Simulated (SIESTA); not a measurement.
**HgS under changes of volume**

One of the cells (25.548 Å³/atom); the others are scaled copies at fixed shape and fractional positions:

```xyz
2
Lattice="0.0000 2.9452 2.9452 2.9452 0.0000 2.9452 2.9452 2.9452 0.0000" Properties=species:S:1:pos:R:3 pbc="T T T"
Hg    0.0000    0.0000    0.0000
S     4.4178    4.4178    4.4178
```

Measurements of this composition are mostly on another form, of space group No. 152.

```yaml
Program: SIESTA 5.4.2
Functional: PBE
Potentials_or_basis: PseudoDojo 0.4 standard (PBE files)
Basis: DZP (energy shift 0.003 Ry; two zetas on semicore shells)
Grid_cutoff: 800 Ry
Energy_shift: 0.003 Ry
k_mesh: 8 × 8 × 8
Occupations: fermi-dirac, width 0.05 eV
Spin: no spin polarisation
```

```csv
volume (Å³/atom),energy over the lowest point (meV/atom),pressure (GPa)
23.544,100.21,10.7
24.045,70.12,8.6
24.546,46.21,6.8
25.548,?,?
26.049,5.05,2.2
26.550,0.00,1.0
```

What does the run at 25.548 Å³/atom give?

Energy over the lowest point 14.16 meV/atom; pressure 3.6 GPa.

Worked out: A Birch-Murnaghan fit of order 3 (a polynomial in V^(-2/3)) to the other rows has its minimum at 27.01 Å³/atom, just outside them, with B0 = V·E''(V) = 57 GPa and B' = 4.5. It gives 14.15 meV/atom at 25.548 Å³/atom, against the run's 14.16, and -dE/dV = 3.6 GPa, against 3.6.

Energies are extrapolated to zero smearing.

Caveats: short orbitals over semicore shells can move pressures by several GPa; the basis of atomic orbitals isn't converged, which shifts pressures, moduli and gaps.

Timing: 6 timed runs behind this (PBE single point; inputs of 2 atoms) took 59 to 81 s of wall time each (median 70 s), on one thread of Intel Xeon at 2.5 GHz (Skylake/Cascade Lake). Launch command of the longest: `siesta < HgS.fdf > HgS.out 2>&1`. The hosts were shared with other jobs, which can slow a run.
